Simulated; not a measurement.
Debugging cell relaxations under several functionals of LuN, space group Fm-3m (unnamed code's Python interface).

`lun_lattice.py`:
```python
# -*- coding: utf-8 -*-
"""How the lattice of LuN depends on the functional."""

import dft as az
import numpy as np

def edges_and_angles(cell):
    cell = np.asarray(cell)
    a, b, c = np.linalg.norm(cell, axis=1)
    cosines = cell[1] @ cell[2] / (b * c), cell[0] @ cell[2] / (a * c), cell[0] @ cell[1] / (a * b)
    return (a, b, c, *np.degrees(np.arccos(cosines)))


def main():
    lun = (
        az.Lattice.from_parameters(3.370071, 3.370071, 3.370071, alpha=60.0, beta=60.0, gamma=60.0)
        .atom("Lu", (0.0, 0.0, 0.0))
        .atom("N", (0.5, 0.5, 0.5))
    )

    base = (
        lun.calculation()
        .kpoints(8, 8, 8)
        .occupations("Fixed")
        .relax(cell=True, max_steps=60)
    )

    levels = [("blyp", "d3bj"), ("lda", "none"), ("pbesol", "none")]
    print("level            a       b       c    alpha   beta  gamma  V/atom  steps")
    for name, dispersion in levels:
        seen = []
        run = base.functional(name, dispersion=dispersion).session().plan()
        done = run.execute(on_event=lambda e: seen.append(e) if e["event"] == "relax_step" else None)
        cell = done.lattice.cell_ang
        label = name if dispersion == "none" else f"{name}+{dispersion}"
        print("{:13s} {:7.4f} {:7.4f} {:7.4f} {:6.2f} {:6.2f} {:6.2f}".format(label, *edges_and_angles(cell)), f"{abs(np.linalg.det(cell)) / len(done.lattice.sites):7.3f} {len(seen):5d}")


if __name__ == "__main__":
    main()
```

```console
$ python lun_lattice.py
level            a       b       c    alpha   beta  gamma  V/atom  steps
DeckWarning: basis.ecutwfc = 420 eV, auto-derived from the records' recommended cutoffs: set by Lu (normal level)
RunWarning: iter 2: σ=0 fill of 15 bands saw a band overlap (occupied 17.3701 eV > unoccupied 17.1216 eV) — on an unconverged iterate often a transient of an unconverged empty band; one that stands [...]
RunWarning: the bands overlap at the fill by count (15 filled at each k-point of a channel): the highest filled level, 17.606368 eV at k-index 0, stands 0.0355 eV over the lowest empty one, 17.570827 [...]
blyp+d3bj      3.3430  3.3430  3.3430  60.00  60.00  60.00  13.208     7
lda            3.2947  3.2947  3.2947  60.00  60.00  60.00  12.644     7
pbesol         3.3265  3.3265  3.3265  60.00  60.00  60.00  13.014     7
```
(Warnings from the package without file and line, shortened, repeats left out.)

The script ran to its end, but the result can't be trusted. Why?

The fault: fixed occupations, though the bands overlap at this level of theory. Mended:

```diff
--- before
+++ after
@@ -23,3 +23,3 @@
         .kpoints(8, 8, 8)
-        .occupations("Fixed")
+        .occupations("fermi_dirac", width=0.1)
         .relax(cell=True, max_steps=60)
```

After the fix:

```console
$ python lun_lattice.py
level            a       b       c    alpha   beta  gamma  V/atom  steps
DeckWarning: basis.ecutwfc = 420 eV, auto-derived from the records' recommended cutoffs: set by Lu (normal level)
blyp+d3bj      3.3420  3.3420  3.3420  60.00  60.00  60.00  13.197     7
lda            3.2923  3.2923  3.2923  60.00  60.00  60.00  12.616     8
pbesol         3.3245  3.3245  3.3245  60.00  60.00  60.00  12.991     7
```
(Warnings from the package without file and line.)

Forces vanish by symmetry, so the ions can't move, and the end may be a saddle. BLYP and dispersion corrections can be off by several per cent in the lattices of metals, and by several GPa in the pressure at a fixed cell. The mesh is modest for a metal, so energies can be off by several to tens of meV an atom and pressures by half a GPa or more; differences at equal mesh fare better. Edges and angles are those of the cell as typed, here a primitive one, not of the conventional cell. The structure is a deposited one; some such entries were measured under pressure or heat, so a shift against it needn't be the functional's error alone. Hardware and time: 13 s on 1 thread of Intel(R) Xeon(R) 6975P-C (Granite Rapids), with other jobs on the host, peak memory 0.43 GiB.
